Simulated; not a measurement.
Input and command of a plane-wave DFT calculation:

```yaml
crystal:
  lattice:
    - [-1.8293640559, 2.7374116739, 2.8078876409]
    - [1.8293640559, -2.7374116739, 2.8078876409]
    - [1.8293640559, 2.7374116739, -2.8078876409]
  atoms:
    - { symbol: Na, position: [0.574211173, 0.574211173, 0.0] }
    - { symbol: "N", position: [0.112021445, 0.112021445, 0.0] }
    - { symbol: O, position: [0.1843792111, -0.010116309, 0.1944955201] }
    - { symbol: O, position: [0.7953881709, -0.010116309, 0.8055044799] }
basis:
  ecutwfc: 420
kpoints:
  mp_grid: { grid: [8, 8, 8] }
hamiltonian:
  xc: pbe
  dispersion: d3bj
scf:
  occupations: { method: gaussian, width: 0.02 }
output:
  forces: true
  stress: true
  eigenvalues: true
relax:
  adjacent_minimum: "off"
  f_tol: 0.005
  max_steps: 50
  cell: { stress_tol: 0.05 }
```

```bash
dft run input.yaml --threads 1 --pin off --max-ram 2560MiB --backend cpu --events-out ev --progress --plain --runs-dir out
```

Processor: Intel(R) Xeon(R) Platinum 8259CL CPU @ 2.50GHz (Skylake/Cascade Lake), 1 thread, on a host shared with other jobs.

Q: How long does it run, and how much memory does it take?

A: About 2.3 min on 1 thread of Intel(R) Xeon(R) Platinum 8259CL CPU @ 2.50GHz (Skylake/Cascade Lake), with other jobs on the host, peak memory 0.47 GiB. It solves 17 bands at 95 k points (the mesh reduced by the symmetry that the task leaves, which can be less than the crystal's) with about 1017 plane waves (on the last cell), in 63 SCF iterations over 11 ionic steps.
